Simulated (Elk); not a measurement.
Input of an Elk 11.2.3 (patched build) run:

File elk.in:

```
tasks
  0
  21

xctype
  3

rgkmax
  8.0

gmaxvr
  14.0

lmaxapw
  9

lmaxo
  8

nrmtscf
  1.5

nempty
  8

epspot
  1e-06

epsengy
  1e-05

maxscl
  120

stype
  3

swidth
  0.001837466

tforce
  .true.

plot1d
  6 80
  0.0 0.0 0.0
  0.5 -0.5 0.5
  0.0 0.0 0.5
  0.0 0.0 0.0
  0.25 0.25 0.25
  0.5 -0.5 0.5

sppath
  './'

avec
  -2.99019868467 2.99019868467 2.99019868467
  2.99019868467 -2.99019868467 2.99019868467
  2.99019868467 2.99019868467 -2.99019868467

atoms
  1
  'W.in'
  1
  0.0000000000 0.0000000000 0.0000000000   0.000 0.000 0.000

ngridk
  12 12 12
```

The input W.in:

```
 'W'                                        : spsymb
 'tungsten'                                 : spname
  -74.0000                                  : spzn
   335119.8193                              : spmass
  0.232495E-06    2.4300    42.8814    700    : rminsp, rmt, rmaxsp, nrmt
  22                                        : nstsp
   1   0   1   2.00000  T                   : nsp, lsp, ksp, occsp, spcore
   2   0   1   2.00000  T
   2   1   1   2.00000  T
   2   1   2   4.00000  T
   3   0   1   2.00000  T
   3   1   1   2.00000  T
   3   1   2   4.00000  T
   3   2   2   4.00000  T
   3   2   3   6.00000  T
   4   0   1   2.00000  T
   4   1   1   2.00000  T
   4   1   2   4.00000  T
   4   2   2   4.00000  T
   4   2   3   6.00000  T
   4   3   3   6.00000  F
   4   3   4   8.00000  F
   5   0   1   2.00000  F
   5   1   1   2.00000  F
   5   1   2   4.00000  F
   5   2   2   3.00000  F
   5   2   3   1.00000  F
   6   0   1   2.00000  F
   1                                        : apword
    0.1500   0  F                           : apwe0, apwdm, apwve
   0                                        : nlx
   8                                        : nlorb
   0   2                                    : lorbl, lorbord
    0.1500   0  F                           : lorbe0, lorbdm, lorbve
    0.1500   1  F
   1   2                                    : lorbl, lorbord
    0.1500   0  F                           : lorbe0, lorbdm, lorbve
    0.1500   1  F
   2   2                                    : lorbl, lorbord
    0.1500   0  F                           : lorbe0, lorbdm, lorbve
    0.1500   1  F
   3   2                                    : lorbl, lorbord
    0.1500   0  F                           : lorbe0, lorbdm, lorbve
    0.1500   1  F
   3   2                                    : lorbl, lorbord
    0.1500   0  F                           : lorbe0, lorbdm, lorbve
   -1.1774   0  T
   0   2                                    : lorbl, lorbord
    0.1500   0  F                           : lorbe0, lorbdm, lorbve
   -2.8962   0  T
   1   2                                    : lorbl, lorbord
    0.1500   0  F                           : lorbe0, lorbdm, lorbve
   -1.4828   0  T
   2   2                                    : lorbl, lorbord
    0.1500   0  F                           : lorbe0, lorbdm, lorbve
   -0.1560   0  T
```

Potentials or basis: APW+lo.

Command:

```sh
$ OMP_NUM_THREADS=2 elk
```

(1) What does it give for the density of states at the Fermi level?

(2) Predict the band gap along the path.

Answers

(1) 0.69 states/eV per cell.

(2) none (metal or under the smearing width).

Caveat: spin-orbit coupling is left out, which moves the levels of the heavy elements.

The LDA band structure behind this needed 13 s of wall time on 2 threads of Arm Neoverse V2. The host was shared, so the time is rough.
